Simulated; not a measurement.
ZrOs: from pressures at one cell to lattice constants

```cif
data_structure
_symmetry_space_group_name_H-M 'Pm-3m'
_symmetry_Int_Tables_number 221
_cell_length_a 3.2765
_cell_length_b 3.2765
_cell_length_c 3.2765
_cell_angle_alpha 90.000
_cell_angle_beta 90.000
_cell_angle_gamma 90.000
_cell_volume 35.17
loop_
_atom_site_label
_atom_site_type_symbol
_atom_site_symmetry_multiplicity
_atom_site_Wyckoff_symbol
_atom_site_fract_x
_atom_site_fract_y
_atom_site_fract_z
_atom_site_occupancy
Zr1 Zr 1 b 0.50000 0.50000 0.50000 1
Os1 Os 1 a 0.00000 0.00000 0.00000 1
```

The runs use the primitive cell with vectors (3.276, 0.000, 0.000), (0.000, 3.276, 0.000), (0.000, 0.000, 3.276) Å, to which the k mesh refers.

Structure from Materials Project entry mp-11541 (possibly hypothetical), not relaxed further.

Spin–orbit coupling is left out, though it moves levels of the heavy atoms by tenths of an eV or more.

All-electron LAPW, scalar-relativistic.

Settings: a Γ-centred 11×11×11 k mesh, Fermi–Dirac smearing of 0.05 eV, basis error target 0.25 meV/atom, no spin polarisation.

With PBE, a Birch–Murnaghan fit over five volumes gives V0 = 17.68 Å³/atom, B0 = 207.1 GPa and B0′ = 4.16. At the listed cell (17.59 Å³/atom) the functionals give these pressures:

```csv
functional,P (GPa)
PBE,1.15
LDA,-9.88
PBEsol,-5.72
r²SCAN,-0.68
```

Question: Taking the stiffness at this cell, B = B0 + B0′P = 211.9 GPa, to hold for all functionals, estimate each one's zero-pressure volume for this shape.

Answer: Murnaghan's form from the cell, V0 = V (1 − B0′P/B)^(−1/B0′), gives LDA 16.85, PBEsol 17.14, r²SCAN 17.53 Å³/atom, against 17.68 for PBE; in length, LDA -1.6 %, PBEsol -1.0 %, r²SCAN -0.3 % from PBE. Each functional's own stiffness differs, by 20 to 30 % at times, and the shifts of volume are uncertain by as much.

Question: A second LDA run at V/V(cell) = 0.96 gives -1.31 GPa. Use both LDA points to improve its estimate.

Answer: The mean modulus over that step is −ΔP/Δln V = 210 GPa. A Murnaghan curve with the same B0′ through both points has B0 = 234 GPa and V0 = 16.79 Å³/atom, which replaces the first estimate of 16.85.

Timing: 9 timed runs behind this (inputs of 2 atoms) needed 16 to 39 s of wall time each (median 26 s), on one thread (processor not recorded). The program was a development build.
